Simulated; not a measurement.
**HBr: moving Br off its site**

HBr, Fmmm, a = 5.555 Å, b = 5.640 Å, c = 6.063 Å (as given, not relaxed at this level: -8.5 GPa). The structure is a COD entry; whether it is the stable form wasn't checked. The program: PBEsol, PAW, 420 eV, Γ-centred 14×14×14 mesh on 2 atoms, Gaussian smearing 0.15 eV; no spin polarisation.

```yaml
crystal:
  lattice:
    - [0.00000, 2.82000, 3.03150]
    - [2.77750, 0.00000, 3.03150]
    - [2.77750, 2.82000, 0.00000]
  atoms:
    - { symbol: H, position: [0.00000, 0.00000, 0.00000] }
    - { symbol: Br, position: [0.50000, 0.50000, 0.50000] }
```

Atom 2 (Br) moves by x along the unit vector (0.577, 0.577, 0.577), with its periodic images; all else is held. y is the free energy of the cell over the start, F the force along the path summed over the moved atoms. Symmetry makes y even in x.

```
  x (Å) y (meV) F (eV/Å)
-0.5000   -348.4     -1.16
-0.2500    -98.5     -0.76
 0.0000      0.0      0.00
 0.0625        ?         ?
 0.1250    -25.4      0.40
 0.1875    -56.4      0.59
 0.3125   -150.5      0.90
 0.3750   -210.8      1.02
 0.4375   -277.5      1.11
```

Q: Fit y = c2 x² + c4 x⁴ to the energies of the other rows, give the force constant, and predict energy and force of the missing row.

A: Least squares on the rows shown. y = −1635.7 x² + 969.43 x⁴. The force constant is 2 c2 = -3.27 eV/Å², negative: the site is a maximum along this line, for the cell as given, at -8.5 GPa (for all images moving together, not for a lone atom). The force −dy/dx at the missing row is 0.20 eV/Å (computed 0.20). At x = 0.0625 the fit asked for gives -6.4 meV. The run gave -6.4 meV, the same to the digits shown.

Timing: 9 of the runs behind this (PBEsol single point; inputs of 2 atoms) took 7.5 to 57 s of wall time each (median 39 s), on one thread of Arm Neoverse V2. Launch command: `dft run input.yaml --threads 1 --pin off --max-ram 2560MiB --backend cpu --events-out ev --progress --plain --runs-dir out`. The hosts were shared with other jobs. The program was a development build.
